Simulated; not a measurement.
NiO2:

```
CELL_PARAMETERS angstrom
4.87540 0.00000 0.00000
0.00000 2.81410 0.00000
-1.60732 0.00000 4.52531
ATOMIC_POSITIONS crystal
Ni 0.00000 0.00000 0.00000
Ni 0.50000 0.50000 0.00000
O 0.73800 0.00000 0.23100
O 0.23800 0.50000 0.23100
O 0.26200 0.00000 0.76900
O 0.76200 0.50000 0.76900
```

The cell isn't the ideal one: another cell of the same crystal, with 6 atoms.

Program: an electronic-structure code. Alike in all runs: task single point; potentials or basis built-in PAW; spin collinear, antiferromagnetic start; cell another cell of the same crystal, with 6 atoms; k mesh 4 × 7 × 4; smearing gaussian 0.05 eV. Hardware: 2 threads of Arm Neoverse V2, on a shared host.

Task: Order these runs on this cell by their wall time, lowest first.
A. level r2SCAN+U; U Ni d U = 7 eV; cutoff (eV) 500
B. level r2SCAN+U; U Ni d U = 5 eV; cutoff (eV) 500
C. level PBE+U; U Ni d U = 6 eV; cutoff (eV) 420

Result: C (8.8 s), B (31 s), A (120 s).

Caveats: the magnetic or orbital state may not be the lowest.
